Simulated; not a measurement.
# YN: one contact scaled

One table from this session's results is given with a row withheld; the runs are named, their logs left out.

Computed with an electronic-structure code (DFT, PBEsol, PAW with the program's default frozen-core files, scalar-relativistic, unless a step's input says otherwise).

### The system as given

Symmetry: Fm-3m, No. 225, cubic system. Conventional cell: a = 4.877 Å, b = 4.877 Å, c = 4.877 Å, α = 90.00°, β = 90.00°, γ = 90.00°. Y (site symmetry m-3m) has 6 N at 2.44 Å in its first shell of neighbours. N (site symmetry m-3m) is surrounded by 6 Y at 2.44 Å.

As a file:

```cif
data_structure
_symmetry_space_group_name_H-M 'Fm-3m'
_symmetry_Int_Tables_number 225
_cell_length_a 4.8770
_cell_length_b 4.8770
_cell_length_c 4.8770
_cell_angle_alpha 90.000
_cell_angle_beta 90.000
_cell_angle_gamma 90.000
_cell_volume 116.00
loop_
_atom_site_label
_atom_site_type_symbol
_atom_site_symmetry_multiplicity
_atom_site_Wyckoff_symbol
_atom_site_fract_x
_atom_site_fract_y
_atom_site_fract_z
_atom_site_occupancy
Y1 Y 4 a 0.00000 0.00000 0.00000 1
N1 N 4 b 0.50000 0.00000 0.00000 1
```

The file gives the conventional cell by its symmetry; the runs use the cell typed in the input.

Atoms are numbered in the order of the input: Y1, N2.

The first run:

The input, input.yaml:

```yaml
crystal:
  lattice:
    - [0.0, 2.4385, 2.4385]
    - [2.4385, 0.0, 2.4385]
    - [2.4385, 2.4385, 0.0]
  atoms:
    - { symbol: "Y", position: [0.0, 0.0, 0.0] }
    - { symbol: "N", position: [0.5, 0.5, 0.5] }
kpoints:
  mp_grid: { grid: [8, 8, 8] }
scf:
  occupations: { method: fermi_dirac, width: 0.03 }
hamiltonian:
  xc: pbesol
  pseudopotentials: { kind: paw }
output:
  forces: true
  stress: true
  eigenvalues: true
  populations: true
```

Run with:

```console
$ dft run input.yaml --threads 1 --pin off --max-ram 2048MiB --backend cpu --events-out ev --progress --plain --runs-dir out
```

Among the steps run: Shortest bond scaled by 1, PAW; Shortest bond scaled by 1.1, PAW; Shortest bond scaled by 0.82, PAW; Shortest bond scaled by 0.64, PAW; Shortest bond scaled by 0.58, PAW; Shortest bond scaled by 0.58, PAW (cutoff 600 eV).

One of the session's tables, all rows but one given; the rest of the session is left out.

| method | length (Å) | F from the given length (eV/cell) | force along the bond (eV/Å) | pressure (GPa) | largest force (eV/Å) |
| --- | --- | --- | --- | --- | --- |
| PAW | 1.414 | 9.180 | 35.189 | 94.50 | 35.189 |
| PAW | 1.561 | 5.172 | 21.011 | 61.83 | 21.012 |
| PAW | 2.000 | ? | ? | ? | ? |
| PAW | 2.438 | 0.000 | 0.000 | -2.09 | 0.000 |
| PAW | 2.682 | 0.093 | -1.088 | 0.72 | 1.088 |
| PAW (cutoff 600 eV) | 1.414 | – | 35.177 | 94.47 | 35.177 |

Q: Estimate the row for PAW, 2.000 from the others.

The run gave: F from the given length (eV/cell): 0.525; force along the bond (eV/Å): 3.664; pressure (GPa): 9.66; largest force (eV/Å): 3.664.

Cost: 6 timed runs behind this (inputs of 2 atoms) took 1.1 to 3.5 s of wall time each (median 2.9 s), on one thread of Arm Neoverse V1. The hosts were shared with other jobs. The program was a development build.
